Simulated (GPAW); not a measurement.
Runs of GPAW 26.7.0 on BaTiO3. It takes space group P4mm (No. 99, tetragonal). The conventional cell has a = 4.000 Å, b = 4.000 Å, c = 4.018 Å, α = 90.00°, β = 90.00°, γ = 90.00°. Ba (site symmetry 4mm) is surrounded by 12 O at 2.79 to 2.88 Å. Around Ti (site symmetry 4mm) lie 6 O at 1.89 to 2.13 Å. Around O (site symmetry 2mm) lie 2 Ti at 2.00 Å. O (site symmetry 4mm) is surrounded by 2 Ti at 1.89 to 2.13 Å. 

```tsv
task	level	potentials or basis	cell	k mesh	cutoff (eV)	smearing	maxiter	optimizer	fmax	max steps	response ecut	gap on the mesh (eV)	pressure (GPa)	relaxed volume (Å³/atom)	largest force (eV/Å)
relaxation of cell and atoms	PBE	GPAW PAW data sets (gpaw-data 1.2.1), pw	relaxed	4 × 4 × 4	800	fermi-dirac 0.05 eV	150	BFGS	0.02 eV/Å	100	-	1.81	-0.1	13.46	0.01
single point	PBE	GPAW PAW data sets (gpaw-data 1.2.1), pw	P4mm, 12.86 Å³/atom	5 × 5 × 5	650	fermi-dirac 0.05 eV	120	-	-	-	-	1.97	1.7	-	0.25
dielectric tensor	PBE	GPAW PAW data sets (gpaw-data 1.2.1), pw	P4mm, 12.86 Å³/atom	6 × 6 × 6	600	fermi-dirac 0.001 eV	150	-	-	-	80 eV	1.81	-	-	-
single point	LDA	the program's PAW data sets (release 1.2.1) made for this functional, pw	P4mm, 12.86 Å³/atom	6 × 6 × 6	600	fermi-dirac 0.05 eV	120	-	-	-	-	1.72	-11.7	-	(c)
relaxation of cell and atoms	revPBE+D3	the program's PAW data sets (release 1.2.1) made for this functional, pw	relaxed	4 × 4 × 4	800	fermi-dirac 0.05 eV	150	FIRE	0.02 eV/Å	100	-	1.84	-0.1	(a)	0.02
single point	PBE	GPAW PAW data sets (gpaw-data 1.2.1), pw	P4mm, 12.86 Å³/atom	6 × 6 × 6	600	fermi-dirac 0.05 eV	120	-	-	-	-	1.81	-0.6	-	0.25
dielectric tensor	PBE	GPAW PAW data sets (gpaw-data 1.2.1), pw	P4mm, 13.24 Å³/atom	5 × 5 × 5	650	fermi-dirac 0.001 eV	150	-	-	-	80 eV	(b)	-	-	-
dielectric tensor	PBE	GPAW PAW data sets (gpaw-data 1.2.1), pw	P4mm, 13.05 Å³/atom	5 × 5 × 5	650	fermi-dirac 0.001 eV	150	-	-	-	80 eV	1.95	-	-	-
```

Alike in all rows: no spin polarisation.

Fill in the values left out.

(a) 13.32; (b) 1.92; (c) 0.39.

Caveats: spin-orbit coupling is left out, which moves the levels of the heavy elements; an odd mesh through Γ misses points on the zone boundary, where band edges often lie (some runs); the cutoff is short for stress and forces, so pressures can be off by a GPa or more (some runs); the long-wavelength limit can be off by several per cent where d states take part (some runs); the real-space grid changes only in steps as the cell moves (some runs).

A k mesh can miss the band edges, and the runs leave out spin-orbit coupling on Ba.

Cost: 8 timed runs behind this (inputs of 5 atoms) took 51 s to 20 min of wall time each (median 3 min), on one thread of various AMD EPYC, Arm Neoverse and Intel Xeon processors. Among them: LDA single point, 51 s; PBE single point (2 runs), 59 to 64 s each; PBE cell relaxation, 8.2 min; revPBE+D3 cell relaxation, 10 min. This isn't a like-for-like benchmark. The hosts were shared with other jobs, which can slow a run.
